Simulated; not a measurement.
## HfS2: the effect of functional

Crystal: HfS2.

```
Hf S
1.0
     3.61524    0.00000    0.00000
    -1.80762    3.13089    0.00000
     0.00000    0.00000    6.01492
Hf S
1 2
Direct
  0.00000 0.00000 0.00000
  0.33333 0.66667 0.23605
  0.66667 0.33333 0.76395
```

The cell is a database's computed one.

The cell isn't the ideal one: volume scaled by 0.98.

Alike in all runs:

| Quantity | Value |
| --- | --- |
| Program | unnamed code |
| Task | single point |
| Potentials or basis | all-electron LAPW, scalar-relativistic |
| Basis error allowed | 0.002 eV/atom |
| k mesh | 8 × 8 × 5 |
| Occupations | fermi-dirac, width 0.05 eV |
| Spin | no spin polarisation |

**Question.** One run gave: gap on the mesh 1.02 eV; pressure -2.0 GPa; largest force 0.04 eV/Å. Which functional did it use?
A. r2SCAN
B. PBEsol
C. LDA

**Answer.** C.

```csv
functional,cutoff,gap on the mesh (eV),pressure (GPa),largest force (eV/Å)
LDA,238 eV (chosen from the basis error),1.02,-2.0,0.04
PBEsol,238 eV (chosen from the basis error),1.09,0.5,0.24
r2SCAN,237 eV (chosen from the basis error),1.50,2.9,0.34
```

Caveats: spin-orbit coupling is left out, which moves the levels of the heavy elements; an odd mesh through Γ misses points on the zone boundary, where band edges often lie; this functional lacks dispersion, which binds the layers, so the pressure and a relaxed spacing across them are unreliable (some runs).

Runs at the PBE level aren't shown here.

Wall-clock times with 3 atoms in the input: LDA single point, 3.7 s; PBEsol single point, 3.8 s; r2SCAN single point, 5.2 s. They ran on 2 threads of AMD EPYC 9R45 (Zen 5). Launch command: `dft run input.yaml --threads 2 --pin off --max-ram 6144MiB --backend cpu --events-out ev --progress --plain --runs-dir out`. The times give a sense of scale, and aren't a controlled comparison. The hosts were shared, and the program was a development build.
